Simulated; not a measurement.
**A plane-wave run on KGdS$_{2}$**

input.yaml

```yaml
crystal:
  lattice:
    - [2.02064493, 1.16661676, 7.24146705]
    - [-2.02064493, 1.16661676, 7.24146705]
    - [0.0, -2.33323352, 7.24146705]
  atoms:
    - { symbol: K, position: [0.0, 0.0, 0.0] }
    - { symbol: Gd, position: [0.5, 0.5, 0.5], spin: 6.99 }
    - { symbol: S, position: [0.2416, 0.2416, 0.2416] }
    - { symbol: S, position: [0.7584, 0.7584, 0.7584] }
kpoints:
  mp_grid: { grid: [2, 2, 2], shift: [0, 0, 0] }
magnetization:
  spin_polarized: true
scf:
  occupations: { method: fermi_dirac, width: 0.0117 }
hamiltonian:
  pseudopotentials: { kind: paw }
  xc: hse06
basis:
  ecutwfc: 420
  fft_grid_basis: typed
output:
  forces: true
  stress: true
  eigenvalues: true
  bader: true
  populations: true
  elf: true
  write_potential: true
  volumetric_format: npy
  dos:
    e_range: [-12, 8]
    de: 0.05
    projected: { site_lists: { Gd: [Gd], K: [K], S: [S] } }
    method: { smearing: { sigma: 0.1, scheme: gaussian } }
```

Magnetic state (reached from a saved solution, and it need not be the lowest): Gd2 up.

Parts of the output:

```
SCF iter   1: F=—  Δρ=1.45e-1  dr2=2.23e0  dr2_m=1.68e1  M=6.936 μB ∫|m|=6.938 μB
SCF iter   2: F=—  Δρ=4.98e-2  dr2=2.10e0  dr2_m=9.65e-1  M=7.000 μB ∫|m|=7.054 μB
SCF iter   3: F=—  Δρ=1.01e-2  dr2=3.06e-1  dr2_m=1.79e-3  M=7.000 μB ∫|m|=7.009 μB  defer=1
SCF iter   4: F=—  Δρ=1.43e-2  dr2=5.15e-1  dr2_m=3.29e-2  M=7.000 μB ∫|m|=7.001 μB  defer=1
SCF iter   5: F=—  Δρ=7.52e-3  dr2=7.04e-2  dr2_m=2.00e-2  M=7.000 μB ∫|m|=7.011 μB
SCF iter   6: F=—  Δρ=2.02e-3  dr2=3.95e-3  dr2_m=9.16e-4  M=7.000 μB ∫|m|=7.007 μB
SCF iter   7: F=—  Δρ=1.79e-3  dr2=6.85e-3  dr2_m=4.11e-4  M=7.000 μB ∫|m|=7.008 μB
SCF iter   8: F=—  Δρ=6.93e-4  dr2=7.26e-4  dr2_m=9.20e-5  M=7.000 μB ∫|m|=7.007 μB
SCF iter   9: F=—  Δρ=3.94e-4  dr2=6.64e-5  dr2_m=8.99e-5  M=7.000 μB ∫|m|=7.007 μB
SCF iter  10: F=—  Δρ=3.00e-4  dr2=1.26e-4  dr2_m=4.84e-5  M=7.000 μB ∫|m|=7.007 μB
…
SCF iter   5: F=—  Δρ=5.75e-6  dr2=1.50e-8  dr2_m=1.83e-8  M=7.000 μB ∫|m|=7.120 μB
SCF iter   6: F=—  Δρ=2.07e-6  dr2=3.28e-9  dr2_m=3.07e-9  M=7.000 μB ∫|m|=7.120 μB
SCF iter   7: F=—  Δρ=7.69e-7  dr2=2.37e-9  dr2_m=1.27e-10  M=7.000 μB ∫|m|=7.120 μB
SCF iter   8: F=-12686.1948 eV  Δρ=2.62e-7  dr2=2.73e-10  dr2_m=3.00e-11  M=7.000 μB ∫|m|=7.120 μB
hybrid outer 2: dexx = +1.188e-5 eV, tail = 2.25e-7 eV, Δε = 1.05e-2 eV (about 3.79e-4 eV left of the loop's levels), ΔF = 1.25e-2 eV/Å (tail 2.02e-3)
SCF iter   1: F=—  Δρ=1.18e-6  dr2=1.52e-9  dr2_m=9.65e-10  M=7.000 μB ∫|m|=7.120 μB
SCF iter   2: F=—  Δρ=1.39e-6  dr2=5.12e-10  dr2_m=1.13e-9  M=7.000 μB ∫|m|=7.120 μB
SCF iter   3: F=—  Δρ=4.36e-7  dr2=2.09e-10  dr2_m=5.42e-11  M=7.000 μB ∫|m|=7.120 μB
SCF iter   4: F=-12686.1948 eV  Δρ=1.69e-7  dr2=2.84e-11  dr2_m=1.24e-11  M=7.000 μB ∫|m|=7.120 μB
hybrid outer 3: dexx = +3.401e-9 eV, tail = 1.90e-10 eV, Δε = 9.67e-5 eV (about 5.57e-6 eV left of the loop's levels), ΔF = 5.82e-6 eV/Å (tail 9.74e-5)
Magnetization: 7.0000 μB (23.0000 up, 16.0000 down)
Absolute magnetization: 7.1200 μB (∫|ρ↑−ρ↓|, with the PAW one-centre terms)
Spin contamination: 0.0098 ħ² per cell (⟨S²⟩ above its minimum at these occupations)
Per-site moments (μB) at R_I (Å): [(-0.0014, 1.2657), (6.9873, 1.1736), (-0.0241, 1.1736), (-0.0241, 1.1736)]
Free energy (F): -12686.1948 eV
Frozen-core exchange: fock
Harris-Foulkes:  -12686.1948 eV  (|F-HF|=1.64e-11)
Internal energy: -12686.1948 eV  (E = F + TS)
E sigma→0 (E₀):  -12686.1948 eV
Fermi energy:    7.3995 eV
--- Forces (eV/Å), atoms counted from 1 ---
  atom   1  K      0.0000     0.0000     0.0000
  atom   2  Gd     0.0000     0.0000     0.0000
  atom   3  S      0.0000     0.0000    -1.3183
  atom   4  S      0.0000     0.0000     1.3183
--- Stress (GPa, compression-positive) ---
        2.4724       0.0000       0.0000
        0.0000       2.4724       0.0000
        0.0000       0.0000      -1.9436
  P = ⅓ Tr σ = 1.0004 GPa (10.004 kbar)
--- Löwdin populations: 4 sites ---
  site symbol       q [e]    m [muB]
     0      K      8.2360    -0.0006
     1     Gd     17.0342     7.0377
     2      S      6.7974    -0.0231
     3      S      6.7974    -0.0231
  spilling = 0.0035 (of n_electrons = 39.0000)
--- Bader charges: 4 sites ---
  site symbol  charge [e]  shift [e]    m [muB]
     0      K      0.7941     0.0000    -0.0021
     1     Gd      2.0092     0.0000     7.0279
     2      S     -1.4016     0.0000    -0.0129
     3      S     -1.4017     0.0000    -0.0129
```

Origin: a database entry at a rescaled volume. Caveats: the exchange threshold is loose for a stress; the SCF threshold is loose for a stress; hybrid functional on a coarse k mesh.

Run time: the run behind this (4 atoms in its input) took 40 s on 2 threads (processor not recorded). The program was a development build.
